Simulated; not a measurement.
# TiS (P-6m2): notebook

Aim: see how the results for TiS move with the level of theory and the settings. Levels: BLYP+D3(BJ), PBE+D4, PBE+D4+U, LDA+U. Tasks: atomic charges, single point.

All numbers are computed with an electronic-structure code; they aren't measurements. Logs are shortened: lines on timing, memory, paths and dates and some standing lists are left out, and cuts for length are marked.

## Step 1: Starting point

Symmetry: P-6m2, No. 187, hexagonal system. The conventional cell has a = 3.267 Å, b = 3.267 Å, c = 3.217 Å, α = 90.00°, β = 90.00°, γ = 120.00°. Around Ti (site symmetry -6m2) lie 6 S at 2.48 Å. S (site symmetry -6m2) is surrounded by 6 Ti at 2.48 Å.

The cell comes from a database or a generator and needn't be the stable form of this composition.

## Step 2: Atomic charges, BLYP+D3(BJ)

Input file input.yaml:

```yaml
crystal:
  lattice: { a: 3.26717078, b: 3.26717078, c: 3.21706211, alpha: 90.0, beta: 90.0, gamma: 120.0 }
  space_group: 187
  reduce_to_primitive: true
  atoms:
    - { symbol: Ti, wyckoff: "1e", position: [0.6666666667, 0.3333333333, 0.0] }
    - { symbol: S, wyckoff: "1b", position: [0.0, 0.0, 0.5] }
hamiltonian:
  xc: blyp
  pseudopotentials: { kind: paw }
  dispersion: d3bj
kpoints:
  mp_grid: { grid: [9, 9, 8] }
scf:
  occupations: { method: methfessel_paxton, width: 0.15 }
output:
  forces: true
  stress: true
  eigenvalues: true
  bader: true
  populations: true
```

Potentials or basis: built-in PAW.

Launch:

```bash
$ dft run input.yaml --threads 1 --pin off --max-ram 2560MiB --backend cpu --events-out ev --progress --plain --runs-dir out
```

Output:

```text
Warning: RAYON_NUM_THREADS=1 ignored (pool sized by the plan → 1); use --threads N
crystal.space_group: 187 is read as P-6m2: the typed cell holds Ti1S1 (Ti 1e, S 1b). Least distances (Å): Ti–Ti 3.217, Ti–S 2.479, S–S 3.217
crystal.space_group generates its sites in this order, which a site index counts, at these fractional coordinates of the primitive cell where crystal.reduce_to_primitive is true, and else of the cell that is read (crystal.supercell repeats the list replica by replica, and crystal.defects acts on that): 0: Ti [0.666667, 0.333333, 0.000000]; 1: S [0.000000, 0.000000, 0.500000];
Engine: dft, aarch64-unknown-linux-gnu
Pseudopotentials: kind: paw
Pseudopotential: Ti, paw, valence charge 12, recommended cutoff 420 eV (normal), Ti.paw
Pseudopotential: S, paw, valence charge 6, recommended cutoff 420 eV (normal), S.paw
Functional definition: BLYP
  parameter beta = 0.0042
  parameter a = 0.04918
  parameter b = 0.132
  parameter c = 0.2533
  parameter d = 0.349
  exchange = b88_x(beta = beta)
  correlation = lyp_c(a = a, b = b, c = c, d = d)
Crystal: 2 atoms, lattice volume = 29.740 Å³
Basis set: ecut = 420 eV, 611 PW (Γ), exchange–correlation on 48×48×48 points (8 copies of the dense FFT grid, shifted against one another)
Bands: 13, of which v1, the nominal top of the filled ones, is band 9 counted from 1 (8 counted from 0)
Symmetry: 12 space group operations
Space group: P-6m2 (ITA 187), of the structure as read, at distance tolerance 3.1e-5 Å
k-points: 60 of 648 (time reversal used)
Non-local potential: Ti, projectors of the file, l = 0: 3, l = 1: 2, l = 2: 3, l = 3: 1
Non-local potential: S, projectors of the file, l = 0: 2, l = 1: 2, l = 2: 2
PAW form: soft (Blöchl's): semilocal exchange-correlation on the pseudo side does not see the compensation charge
PAW frozen core: Ti, regenerated for the run's functional, and the local potential with it (the file was generated under x = pbe(κ = 0.804, μ = 0.2195149727645171), c = pbe(β = 0.06672455060314922))
PAW frozen core: S, regenerated for the run's functional, and the local potential with it (the file was generated under x = pbe(κ = 0.804, μ = 0.2195149727645171), c = pbe(β = 0.06672455060314922))
PAW one-centre angular grid: Ti, 590 points (default); XC on 64 Gauss nodes
PAW one-centre angular grid: S, 110 points (default); XC on 64 Gauss nodes
Initial density: superposition of atomic densities (neutral atoms: chi_scale 0, normalization atom), corrected by the library's trained network
Initial wavefunctions: pseudopotential atomic-orbital guess
Functional: x = b88, c = lyp
SCF iter   1: F=—  HF=-3417.721481 eV  |F-HF|=—  |Δ(HF+E_count)|=         —  Δρ=1.16e-2  dr2=3.96e-2  ethr=1.77e-3  ⟨swp⟩=5.0  Hψ=4102  notcnv=0
preconditioner: auto → none  [metal: Δε(μ)=0.091 eV  Ē_g=7.962 eV  σ=0.150 eV  W_gap=0.48  n_scr=8 (ndim 8)  ℏωp=21.5 eV  f_vac=0.000  D(μ)=0.30/eV (n_scr^D=0)  sad-step TF]
SCF iter   2: F=—  HF=-3417.711252 eV  |F-HF|=—  |Δ(HF+E_count)|=   1.02e-2  S|Δr|=    0.00e0  Δρ=6.35e-3  dr2=1.32e-2  ethr=2.20e-4  ⟨swp⟩=1.6  Hψ=1312  notcnv=0
SCF iter   3: F=—  HF=-3417.708271 eV  |F-HF|=—  |Δ(HF+E_count)|=   2.98e-3  S|Δr|=    0.00e0  Δρ=7.05e-4  dr2=1.10e-4  ethr=7.33e-5  ⟨swp⟩=2.0  Hψ=1054  notcnv=0
SCF iter   4: F=—  HF=-3417.708303 eV  |F-HF|=—  |Δ(HF+E_count)|=   3.19e-5  S|Δr|=    0.00e0  Δρ=1.82e-4  dr2=8.54e-6  ethr=6.11e-7  ⟨swp⟩=2.1  Hψ=1240  notcnv=0
SCF iter   5: F=—  HF=-3417.708328 eV  |F-HF|=—  |Δ(HF+E_count)|=   2.46e-5  S|Δr|=    0.00e0  Δρ=2.14e-5  dr2=9.94e-8  ethr=5.56e-10  ⟨swp⟩=4.3  Hψ=3596  notcnv=0
SCF iter   6: F=-3417.708328 eV  HF=-3417.708328 eV  |F-HF|=8.88e-10  |Δ(HF+E_count)|=   1.67e-8  S|Δr|=    0.00e0  Δρ=4.00e-6  dr2=2.96e-9  ethr=5.52e-10  ⟨swp⟩=2.1  Hψ=2869  notcnv=0
SCF 1 converged in 6 iterations: F = -3417.708328 eV  dr2 = 2.96e-9
SCF converged after 6 iterations
Stability not checked: this state was not tested for a lower state beside it, because cold or Methfessel-Paxton smearing, or corrected tetrahedra, fill the levels in a way that the test cannot read (fill_not_monotonic; see scf.lower_state_search)
Free energy (F): -3417.708328 eV
Harris-Foulkes:  -3417.708328 eV  (|F-HF|=8.88e-10)
Internal energy: -3417.709622 eV  (E = F + TS)
E sigma→0 (E₀):  -3417.708651 eV
Entropy (-TS):   0.001295 eV (0.647 meV/atom)
Fermi energy:    14.005277 eV
--- Per-component energies (eV) ---
  E_band       = -122.419659
  E_kinetic    = 385.824302
  E_local      = -934.651473  (includes V_loc(G=0)·N_el)
  E_nonlocal   = 37.322298
  E_hartree    = 386.837460
  E_xc         = -194.297946
  E_vxc        = -208.428801  (∫ρ·V_xc dr)
  E_paw        = -1662.283751  (= ΣΔE_a)
  E_vpaw       = -176.161317  (= ΣTr[D̂ρ^β])
  E_aug_tail   = 0.000112  (compensation charges beyond the density's cutoff)
  E_ewald      = -1434.023220
  E_disp       = -2.472119  (pairwise vdW)
  E_core_change = 0.034713  (= ΣΔE_core)
  E_smearing   = 0.001295  (= −TS)
  E_closure    = -0.000000  (closes the sum)
  Σ components = -3417.708328   (vs F -3417.708328, Δ=0.00e0)
--- Forces (eV/Å), atoms counted from 1 ---
  atom   1  Ti     0.00000000    -0.00000000    -0.00000000
  atom   2  S     -0.00000000    -0.00000000    -0.00000000
  max |Σ_I F_I| component: 8.33e-17 eV/Å
--- Stress (GPa, compression-positive) ---
       -5.667115       0.000000      -0.000000
        0.000000      -5.667115      -0.000000
       -0.000000      -0.000000      -5.990318
  P = ⅓ Tr σ = -5.7748 GPa (-57.748 kbar)
--- Band table (eV; the first three rows and the last of 60) ---
  k-point 0: bands = ["-43.1501", "-19.5496", "-19.3760", "-19.3760", "-1.7026", "10.8430", "10.8430", "11.2705", "11.9678", "15.2814", "15.2814", "16.5570", "16.5570"]
  k-point 1: bands = ["-43.1480", "-19.5771", "-19.3736", "-19.3736", "-1.5380", "9.8904", "10.9271", "10.9271", "13.0240", "14.8063", "14.8063", "16.8047", "16.8047"]
  k-point 2: bands = ["-43.1429", "-19.6428", "-19.3679", "-19.3679", "-1.0992", "8.1636", "11.1283", "11.1283", "14.1629", "14.1898", "14.1898", "16.7203", "16.7203"]
  k-point 59: bands = ["-43.1126", "-19.6740", "-19.4975", "-19.4788", "0.5422", "7.6860", "7.9459", "9.3167", "13.9334", "15.9838", "16.3101", "17.1627", "18.1456"]
--- Löwdin populations: 2 sites ---
  site symbol       q [e]
     0     Ti     11.5780
     1      S      6.2541
  spilling = 0.009328 (of n_electrons = 18.000000)
--- Bader charges: 2 sites ---
  site symbol  charge [e]  shift [e]
     0     Ti      1.2488     0.0005
     1      S     -1.2488     0.0005
  estimated error of the sums over rays = 4.6e-4 e
```

It took 12 s on 1 thread of Arm Neoverse V2, shared host; peak memory 0.31 GiB.

What came out:

```
Free energy            : -3417.7083 eV
Pressure               : -5.8 GPa
Band gap on the k mesh : none (metal or under the smearing width)
Bader charges          : Ti +1.25; S -1.25 e
```

Caveat: pairwise dispersion overbinds metals, which lowers pressure and volume; the PAW data sets come from PBE, with cores solved anew for the run's functional, which leaves a small shift of forces and pressure.

## Step 3: Atomic charges, PBE+D4, collinear spin, random start (cell strained at random at fixed volume)

Input file input.yaml:

```yaml
crystal:
  lattice:
    - [3.313601, 0.051737, -0.027647]
    - [-1.611995, 2.783224, -0.018623]
    - [-0.027223, -0.036892, 3.196414]
  atoms:
    - { symbol: Ti, spin: 0.25, position_ang: [1.671735667, 0.962232667, -0.024639] }
    - { symbol: S, position_ang: [-0.0136115, -0.018446, 1.598207] }
hamiltonian:
  xc: pbe
  pseudopotentials: { kind: paw }
  dispersion: d4
magnetization:
  spin_polarized: true
kpoints:
  mp_grid: { grid: [7, 7, 6] }
scf:
  occupations: { method: tetrahedron }
  initial_density: { chi_scale: 0.0 }
  mixing: { preconditioner: kerker }
output:
  forces: true
  stress: true
  bader: true
  populations: intrinsic
  write_density: true
  write_potential: true
  elf: true
  volumetric_format: npy
accuracy: high
```

Potentials or basis: built-in PAW.

Launch:

```bash
$ dft run input.yaml --threads 1 --pin off --max-ram 2560MiB --backend cpu --events-out ev --progress --plain --runs-dir out
```

Output:

```text
Warning: output.forces, output.stress, relax.cell or npt_langevin: where a Kohn–Sham band that disperses or a degenerate level is filled in part under the method tetrahedron, the forces or the stress that this run publishes need not agree with its energy (scf.occupations.method in the input reference, under Limitations); prefer a smearing scheme for the forces or the stress
Warning: RAYON_NUM_THREADS=1 ignored (pool sized by the plan → 1); use --threads N
Engine: dft, aarch64-unknown-linux-gnu
Pseudopotentials: kind: paw
Pseudopotential: Ti, paw, valence charge 12, recommended cutoff 420 eV (normal), Ti.paw
Pseudopotential: S, paw, valence charge 6, recommended cutoff 420 eV (normal), S.paw
Functional definition: PBE
  parameter kappa = 0.804
  parameter beta = 0.06672455060314922
  exchange = pbe_x(kappa = kappa, mu = beta*pi^2/3)
  correlation = pbe_c(beta = beta)
Crystal: 2 atoms, lattice volume = 29.739 Å³
Basis set: ecut = 420 eV, 595 PW (Γ), exchange–correlation on 54×50×50 points (8 copies of the dense FFT grid, shifted against one another)
Bands: 14, of which v1, the nominal top of the filled ones, is band 9 counted from 1 (8 counted from 0)
Symmetry: 1 space group operations
Space group: P1 (ITA 1), of the structure as read, at distance tolerance 3.1e-5 Å
Magnetic group: BNS 1.1 (UNI 1), of the structure as read, at distance tolerance 3.1e-5 Å
k-points: 148 of 294 (time reversal used)
Non-local potential: Ti, projectors of the file, l = 0: 3, l = 1: 2, l = 2: 3, l = 3: 1
Non-local potential: S, projectors of the file, l = 0: 2, l = 1: 2, l = 2: 2
PAW form: soft (Blöchl's): semilocal exchange-correlation on the pseudo side does not see the compensation charge
PAW one-centre angular grid: Ti, 590 points (default); XC on 64 Gauss nodes
PAW one-centre angular grid: S, 110 points (default); XC on 64 Gauss nodes
Initial density: superposition of atomic densities (chi_scale 0, normalization cell)
Starting moments: Σ|m| = 0.25 μB on 1 of 2 sites
Initial wavefunctions: pseudopotential atomic-orbital guess
Functional: x = pbe(κ = 0.804, μ = 0.2195149727645171), c = pbe(β = 0.06672455060314922)
spin=Collinear: Kerker preconditioning applied to the charge; magnetization (m = ρ↑ − ρ↓) channel mixes plain (no charge-response kernel on spin).
SCF iter   1: F=—  HF=-3405.533527 eV  |F-HF|=—  |Δ(HF+E_count)|=         —  Δρ=3.18e-2 (↑3.18e-2 ↓1.69e-2)  dr2=6.53e-1  dr2_m=3.52e-2  M=0.007 μB ∫|m|=0.041 μB  β_m=0.30  ethr=3.10e-3  ⟨swp⟩=5.1  Hψ=22188  notcnv=0
SCF iter   2: F=—  HF=-3405.422310 eV  |F-HF|=—  |Δ(HF+E_count)|=   1.11e-1  Δρ=1.88e-2 (↑1.88e-2 ↓1.12e-2)  dr2=1.88e-1  dr2_m=1.82e-2  M=0.006 μB ∫|m|=0.035 μB  β_m=0.30  ethr=3.10e-3  ⟨swp⟩=2.0  Hψ=7705  notcnv=0  defer=247
SCF iter   3: F=—  HF=-3405.393665 eV  |F-HF|=—  |Δ(HF+E_count)|=   2.86e-2  Δρ=9.44e-3 (↑7.24e-3 ↓9.44e-3)  dr2=2.91e-2  dr2_m=9.56e-3  M=0.005 μB ∫|m|=0.029 μB  β_m=0.30  ethr=1.05e-3  ⟨swp⟩=2.9  Hψ=7224  notcnv=0  defer=255
SCF iter   4: F=—  HF=-3405.394872 eV  |F-HF|=—  |Δ(HF+E_count)|=   1.21e-3  Δρ=6.07e-3 (↑6.07e-3 ↓3.20e-3)  dr2=4.29e-3  dr2_m=5.27e-3  M=0.004 μB ∫|m|=0.022 μB  β_m=0.30  ethr=1.62e-4  ⟨swp⟩=3.0  Hψ=10304  notcnv=0  defer=256
[... 19 lines left out ...]
SCF converged after 14 iterations
Magnetization: -0.0000 μB (9.0000 up, 9.0000 down)
Absolute magnetization: 0.0000 μB (∫|ρ↑−ρ↓|, with the PAW one-centre terms)
Spin contamination: 0.0000 ħ² per cell (⟨S²⟩ above its minimum at these occupations)
Per-site moments (μB) at R_I (Å): [(-5.474281293088354e-7, 1.0040134082341856), (5.145091173462009e-7, 1.0040134082341856)]
Free energy (F): -3405.395026 eV
Harris-Foulkes:  -3405.395026 eV  (|F-HF|=1.82e-12)
Internal energy: -3405.394666 eV  (E = F + TS)
E sigma→0 (E₀):  -3405.395026 eV
Entropy (-TS):   -0.000360 eV (-0.180 meV/atom)
Fermi energy:    13.678803 eV
--- Per-component energies (eV) ---
  E_band       = -130.705899
  E_kinetic    = 383.815692
  E_local      = -930.544789  (includes V_loc(G=0)·N_el)
  E_nonlocal   = 36.011809
  E_hartree    = 384.372601
  E_xc         = -196.972276
  E_vxc        = -212.748856  (∫ρ·V_xc dr)
  E_paw        = -1648.091740  (= ΣΔE_a)
  E_vpaw       = -175.984990  (= ΣTr[D̂ρ^β])
  E_aug_tail   = 0.000122  (compensation charges beyond the density's cutoff)
  E_ewald      = -1433.275406
  E_disp       = -0.710679  (pairwise vdW)
  E_smearing   = -0.000360  (= −TS)
  E_closure    = 0.000000  (closes the sum)
  Σ components = -3405.395026   (vs F -3405.395026, Δ=0.00e0)
--- Forces (eV/Å), atoms counted from 1 ---
  atom   1  Ti    -0.11070429    -0.09591369    -0.04066630
  atom   2  S      0.11070428     0.09591367     0.04066629
  max |Σ_I F_I| component: 1.88e-8 eV/Å
--- Stress (GPa, compression-positive) ---
       -5.776795      -2.668424       2.062461
       -2.668424      -1.995683       3.141730
        2.062461       3.141730      -1.627552
  P = ⅓ Tr σ = -3.1333 GPa (-31.333 kbar)
--- Band table (eV; the first three rows and the last of 296) ---
  k-point 0 ↑: bands = ["-43.6431", "-19.9515", "-19.8199", "-19.7834", "-2.1823", "10.1695", "10.5168", "10.9379", "11.4791", "14.8651", "14.9163", "16.0900", "16.3422", "17.3851"]
  k-point 1 ↑: bands = ["-43.6392", "-20.0016", "-19.8156", "-19.7790", "-1.8831", "8.8360", "10.3534", "10.6601", "13.0080", "14.0753", "14.2352", "16.4304", "16.6080", "18.0358"]
  k-point 2 ↑: bands = ["-43.6315", "-20.1005", "-19.8070", "-19.7703", "-1.1725", "6.6432", "10.6830", "10.9097", "13.3972", "13.6643", "14.5275", "15.8724", "16.1136", "19.1608"]
  k-point 147 ↓: bands = ["-43.6226", "-19.9810", "-19.9502", "-19.8350", "-0.6954", "7.1306", "9.0417", "9.6329", "12.8819", "14.3489", "15.3866", "15.8977", "16.6542", "20.6184"]
--- intrinsic populations: 2 sites ---
  site symbol       q [e]    m [muB]
     0     Ti     11.7239    -0.0000
     1      S      6.2761     0.0000
  spilling = 0.000000 (of n_electrons = 18.000000)
--- Bader charges: 2 sites ---
  site symbol  charge [e]  shift [e]    m [muB]
     0     Ti      1.2923     0.0005     0.0000
     1      S     -1.2923     0.0005     0.0000
  estimated error of the sums over rays = 6.3e-4 e
```

bader_charges.tsv:

```text
# site	symbol	x_ang	y_ang	z_ang	partial_charge_e	electrons	volume_ang3	relative_density_drop	shared_charge_e	partial_wave_shift_e	spin_moment_mub
# quadrature_error_electrons = 6.3e-4
0	Ti	1.6717	0.9622	-0.0246	1.29233	20.70767	10.90	-	1.29233	0.00048	0.00000
1	S	-0.0136	-0.0184	1.5982	-1.29233	17.29233	18.84	-	-1.29233	0.00048	0.00000
```

Wall time 37 s (1 thread of Arm Neoverse V2, shared host); peak memory 0.42 GiB.

Results:

```
Free energy            : -3405.3950 eV
Pressure               : -3.1 GPa
Largest force          : 0.152 eV/Å
Band gap on the k mesh : none (metal or under the smearing width)
Net moment             : 0.00 μB per cell
Absolute moment        : 0.00 μB per cell
Bader charges          : Ti +1.29; S -1.29 e
```

Forces in eV/Å, atoms in the order of the input:
```
Ti  -0.111 -0.096 -0.041
S    0.111  0.096  0.041
```

Stress tensor (GPa, compression positive):
```
-5.78 -2.67  2.06
-2.67 -2.00  3.14
 2.06  3.14 -1.63
```

Caveat: pairwise dispersion overbinds metals, which lowers pressure and volume; with tetrahedron occupations forces and stress needn't match the slope of the energy; the starting moments weren't kept.

(Part 1 of 2 ends here.)
